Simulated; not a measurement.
# Infrared modes and screening in TiOF2 (P4/mmm)

Perturbation theory with PBEsol in a PAW code on the PBEsol cell, ground state and force constants on a 6×6×6 mesh. Calculated for a static, non-magnetic cell.

The symmetry is P4/mmm (No. 123, tetragonal); conventional cell a = 3.899 Å, c = 3.663 Å, 13.92 Å³ an atom. Around Ti lie 2 O at 1.83 Å and 4 F at 1.95 Å; around O lie 2 Ti at 1.83 Å; around F lie 2 Ti at 1.95 Å.

```
CELL_PARAMETERS angstrom
3.89891 0.00000 0.00000
0.00000 3.89891 0.00000
0.00000 0.00000 3.66326
ATOMIC_POSITIONS crystal
Ti 0.00000 0.00000 0.00000
O 0.00000 0.00000 0.50000
F 0.50000 0.00000 0.00000
F 0.00000 0.50000 0.00000
```

Optical modes without the longitudinal term (negative means imaginary):

| ω (cm⁻¹) | degeneracy | IR intensity, summed over the level ((D/Å)²/amu) |
| --- | --- | --- |
| -350 | 1 | 173.22 |
| -120 | 2 | 23.77 |
| 157 | 2 | 9.33 |
| 207 | 1 | 0.00 |
| 376 | 1 | 25.38 |
| 444 | 2 | 22.71 |

2 optical levels at Γ are imaginary (350i, 120i cm⁻¹, printed negative): the cell isn't a minimum and would distort. The program warns that the force constants, and all that is formed from them, aren't settled on this k mesh. Of the real levels 3 are infrared active, the strongest at 376 cm⁻¹.

The electronic dielectric tensor ε∞ is 3.03 along x and y, 7.64 along z. Born charges, averaged over directions: Ti +7.18, O -3.85, F -1.66 e.

For comparison, on the r2SCAN cell the mean ε∞ is 4.13 with r2SCAN (ground state on 6×6×6; least gap 2.58 eV), 4.53 with PBE (ground state on 6×6×6; least gap 2.24 eV).

Run times: 8 timed runs behind this needed 2.7 to 88 s of wall time each (median 11 s), on 2 threads of Arm Neoverse V2. Among them: PBE band structure (4 atoms), 2.7 s; r2SCAN single point (4 atoms), 4.4 s; PBE relaxation (4 atoms), 4.7 s; PBEsol relaxation (4 atoms), 9.6 s; r2SCAN relaxation (4 atoms), 13 s; PBEsol phonon run, 77 s. Each time covers all that its run computed. The hosts were shared, so the times are rough. The program was a development build.
